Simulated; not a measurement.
# MoSe2: the cell at several levels of theory

Cell and atoms of MoSe2 in the database structure are relaxed in turn with PBE-D3(BJ), r2SCAN+rVV10 and PBE-D4.

Program: an electronic-structure code. PAW datasets, plane waves, zero pressure. Calculated at 0 K for a non-magnetic cell.

## (1) The cell

The symmetry is R3m (No. 160, trigonal); a = 3.320 Å, c = 20.579 Å in the conventional setting, 21.83 Å³ an atom. Around Mo lie 6 Se at 2.53 Å; around Se lie 3 Mo at 2.53 Å.

As a file:

```
CELL_PARAMETERS angstrom
1.66007 0.95844 6.85979
-1.66007 0.95844 6.85979
0.00000 -1.91688 6.85979
ATOMIC_POSITIONS crystal
Mo 0.66676 0.66676 0.66676
Se 0.41384 0.41384 0.41384
Se 0.25306 0.25306 0.25306
```

## (2) PBE-D3(BJ): cell and atoms

input.yaml reads:

```yaml
crystal:
  lattice:
    - [1.6600684646, 0.9584409749, 6.859786385]
    - [-1.6600684646, 0.9584409749, 6.859786385]
    - [0.0, -1.9168819498, 6.859786385]
  atoms:
    - { symbol: Mo, position: [0.66675996, 0.66675996, 0.66675996] }
    - { symbol: Se, position: [0.41384459, 0.41384459, 0.41384459] }
    - { symbol: Se, position: [0.25306245, 0.25306245, 0.25306245] }
kpoints:
  mp_grid: { grid: [8, 8, 8] }
hamiltonian:
  xc: pbe
  dispersion: d3bj
scf:
  occupations: { method: fermi_dirac, width: 0.02 }
relax:
  f_tol: 0.005
  cell: {}
```

The run is started by

```sh
dft run input.yaml --threads 2 --pin off --max-ram 2211MiB --backend cpu --events-out ev --progress --plain --runs-dir out
```

Further steps of the session: Relaxation with r2SCAN+rVV10; PBE-D4: cell and atoms.

Q: Predict the outcome of this session. Wanted: for each run, a; c; volume; space group; SCF geometries.

**Answer**, as computed:

```
       level  a (Å)   c (Å)  volume (Å³/atom)  space group  SCF geometries
  PBE-D3(BJ)  3.283  18.991            19.691          R3m               8
r2SCAN+rVV10  3.308  19.599            20.641          R3m               7
      PBE-D4  3.286  19.109            19.853          R3m               6
```

In words: From the start to the first minimum the volume moved by -9.8 %. PBE-D3(BJ) gives the smallest cell and r2SCAN+rVV10 the largest; they differ by 4.8 % in volume, a mean of 1.6 % in length.

Wall times with 3 atoms in the input: PBE-D4 relaxation, 26 s; PBE-D3(BJ) relaxation, 40 s; r2SCAN+rVV10 relaxation, 2.1 min. They ran on 2 threads of Arm Neoverse V1. The times give a sense of scale, and aren't a controlled comparison. The hosts were shared, so the times are rough. The program was a development build.
